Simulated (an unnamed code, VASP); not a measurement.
Given: the input of a run of VASP 6.6.1 on MgSe.

Contents of INCAR:

```
PREC = Accurate
ENCUT = 520
EDIFF = 1E-7
ISMEAR = -1
SIGMA = 0.05
LREAL = False
LASPH = True
NELM = 100
ALGO = Normal
ISIF = 2
LWAVE = False
LCHARG = False
GGA = PE
NBANDS = 11
```

File KPOINTS:

```
regular mesh
0
Gamma
  8 8 8
```

Contents of POSCAR:

```
MgSe
1.0
    0.0000000000      2.9083203270      2.9083203270
    2.9083203270      0.0000000000      2.9083203270
    2.9083203270      2.9083203270      0.0000000000
Se Mg
1 1
Direct
    0.7500000000      0.7500000000      0.7500000000
    0.0000000000      0.0000000000      0.0000000000
```

Potentials or basis: VASP PAW PBE potentials, release 64 (Se, Mg).

The run is started by

```bash
$ cat potpaw_PBE.64/Se/POTCAR potpaw_PBE.64/Mg/POTCAR > POTCAR
$ mpirun -np 1 vasp_std > vasp.out
```

Task: Set up the same calculation for the unnamed code. Potentials there: unnamed-code PAW.

Result: As run (the cutoff follows the program's own potentials):

File input.yaml:

```yaml
crystal:
  lattice:
    - [0.0, 2.908320327, 2.908320327]
    - [2.908320327, 0.0, 2.908320327]
    - [2.908320327, 2.908320327, 0.0]
  atoms:
    - { symbol: Se, position: [0.75, 0.75, 0.75] }
    - { symbol: Mg, position: [0.0, 0.0, 0.0] }
hamiltonian:
  xc: pbe
  pseudopotentials: { kind: paw }
kpoints:
  mp_grid: { grid: [8, 8, 8] }
scf:
  occupations: { method: fermi_dirac, width: 0.05 }
output:
  forces: true
  stress: true
  eigenvalues: true
```

Potentials or basis: unnamed-code PAW.

Launch:

```sh
$ dft run input.yaml --threads 2 --pin off --max-ram 5120MiB --backend cpu --events-out ev --progress --plain --runs-dir out
```

Both were run:

|  | VASP | unnamed code | unnamed code less VASP |
| --- | --- | --- | --- |
| gap on the k mesh at the Fermi level (eV) | 2.94 | 2.94 | +0.006 |
| least direct gap on the mesh (eV) | 2.94 | 2.94 | +0.006 |
| pressure (GPa) | 4.9 | 4.9 | +0.03 |

The two sets of potentials don't hold the same shells in valence.

A k mesh can miss the band edges.

Time and hardware:

- unnamed code: 0.99 s of wall time on 2 threads of an Arm Neoverse V2, started by `dft run input.yaml --threads 2 --pin off --max-ram 5120MiB --backend cpu --events-out ev --progress --plain --runs-dir out`.

Each run was timed once on a host shared with other jobs, which can slow it. A run may also have computed things that aren't shown. The unnamed code was a development build. These times show the scale of the cost.
